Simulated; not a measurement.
A series in volume scale on AgCl

Results calculated with an electronic-structure code, not measured. Periodic Kohn-Sham DFT of a crystal at fixed atoms, scaled to volume_scale times the given cell; pressure positive in compression, energy less spherical unpolarised free atoms, largest_vzz the field gradient of largest size among the nuclei.

The cell before it is scaled or strained (space group Pm-3m, No. 221):
```
cell vectors (Å)
   3.4340     0.0000     0.0000
   0.0000     3.4340     0.0000
   0.0000     0.0000     3.4340
atoms (fractions of the cell vectors)
Ag  0.00000  0.00000  0.00000
Cl  0.50000  0.50000  0.50000
```

Settings of every row: method all-electron PAW; functional PBE; relativity scalar; k mesh 9x9x9; filling fermi-dirac; smearing width 0.01 eV; nucleus gaussian.

Atom start moment: 0 on all atoms.

Limits: the cell comes from a prototype or a list of computed structures and needn't be the stable phase.

| row | volume scale | V (Å³/atom) | pressure (GPa) |
| --- | --- | --- | --- |
| 1 | 0.94 | 19.033 | ? |
| 2 | 0.95 | 19.235 | 2.625 |
| 3 | 0.96 | 19.438 | 2.003 |
| 4 | 0.98 | 19.843 | 0.874 |
| 5 | 0.99 | 20.045 | 0.36 |
| 6 | 1 | 20.247 | -0.121 |
| 7 | 1.01 | 20.45 | -0.572 |
| 8 | 1.02 | 20.652 | -0.996 |
| 9 | 1.04 | 21.057 | -1.765 |
| 10 | 1.05 | 21.26 | -2.114 |
| 11 | 1.06 | 21.462 | -2.441 |

Question: what pressure should row 1 give?

Worked fit of pressure. Take u = (V_r/V)^(2/3) − 1 with V_r = 20.349 Å³ an atom, which is twice the finite (Eulerian) strain; such expansions in the strain, on which the Birch-Murnaghan equation of state is built, carry the rest volume and the bulk modulus. The shown rows have u = 0.03825, 0.03101, 0.01693, 0.01009, 0.00336, -0.0033, -0.00981, -0.02254, -0.02877, -0.03488. Least squares give pressure = −0.3512 + 68.084 × u + 243.97 × u² + 273 × u³ GPa; a parabola predicts inner rows, each left out in turn, worse (root mean square 0.0028 against 0.0012 GPa). The rows lie off it by 0.000, 0.000, 0.001, -0.001, -0.001, 0.001, 0.000, 0.000, 0.001, 0.000. The pressure vanishes at u = 0.0051, or V = 20.2 Å³ an atom, and there the bulk modulus at fixed shape and fractions is B = −V dP/dV = (2/3)(1 + u) dP/du = 47.3 GPa. The withheld row has u = 0.04558, so the fit gives −0.3512 + 68.084 × (0.04558) + 243.97 × (0.04558)² + 273 × (0.04558)³ = 3.285 GPa.

The calculation gave 3.287 GPa. The fit lies 0.002 GPa (0.035 % of the column's range) below it; its largest miss of a shown row is 0.001 GPa. This row lies beyond the range of the fit.

Timing: 11 timed runs behind this (inputs of 2 atoms) took 4.5 to 11 s of wall time each (median 4.9 s), on one thread of Intel Xeon Platinum 8375C (Ice Lake). Launch command: `dft run input.yaml --threads 1 --pin off --max-ram 3072MiB --backend cpu --events-out ev --progress --plain --runs-dir out`. The hosts were shared, so the times are rough. The program was a development build.
